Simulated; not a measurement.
Theory: DFT PBE, scalar-relativistic, plane waves, PAW. Cutoff 420 eV, Γ-centred meshes of about 0.25 Å⁻¹ or finer for metals and 0.3 Å⁻¹ for insulators (2π included), Gaussian smearing. No spin polarisation.

All energies are static (0 K, no zero-point motion).

Two forms of Al2Pt were relaxed alike.

A.

```yaml
crystal:
  lattice:
    - [0.00000, 2.97311, 2.97311]
    - [2.97311, 0.00000, 2.97311]
    - [2.97311, 2.97311, 0.00000]
  atoms:
    - { symbol: Al, position: [0.25000, 0.25000, 0.25000] }
    - { symbol: Al, position: [0.75000, 0.75000, 0.75000] }
    - { symbol: Pt, position: [0.00000, 0.00000, 0.00000] }
```

B.

```yaml
crystal:
  lattice:
    - [-3.03854, 3.03854, 2.67095]
    - [3.03854, -3.03854, 2.67095]
    - [3.03854, 3.03854, -2.67095]
  atoms:
    - { symbol: Al, position: [0.65996, 0.15996, 0.81991] }
    - { symbol: Al, position: [0.15996, 0.34004, 0.50000] }
    - { symbol: Al, position: [0.34004, 0.84004, 0.18009] }
    - { symbol: Al, position: [0.84004, 0.65996, 0.50000] }
    - { symbol: Pt, position: [0.25000, 0.25000, 0.00000] }
    - { symbol: Pt, position: [0.75000, 0.75000, 0.00000] }
```

Question: Which would you expect to be lower, and how large is the difference?

Answer: A is lower, by 201 meV/atom. A has the fluorite type, space group Fm-3m (No. 225), 17.5 Å³/atom and no gap on its mesh; B has space group I4/mcm (No. 140), 16.4 Å³/atom and no gap. Counting all near atoms (those within 1.25 times the shortest distance at each site; a plus sign parts nearer from farther groups), A has Al 4+6, Pt 8 and B has Al 5+10, Pt 10. The lower one is the more open, so pressure narrows the difference. Both come from trial cells of a structure search. A has the structure into which a cell as deposited in COD relaxes.

These runs have no spin–orbit coupling, which can matter for Pt. With atoms moved at random, A came back. B had no clear such test and can be a saddle point.

Wall time of the runs, where recorded: PBE cell relaxation (4 runs, 3 to 6 atoms), 3.3 to 13 s each on one thread; PBE phonon run, 18 s on 3 threads. They ran on AMD EPYC 9R45 (Zen 5). Launch command of the longest: `dft run input.yaml --threads 3 --pin off --max-ram 7680MiB --backend cpu --events-out ev --progress --plain --runs-dir out`. This isn't a like-for-like benchmark. The hosts were shared, and the program was a development build.
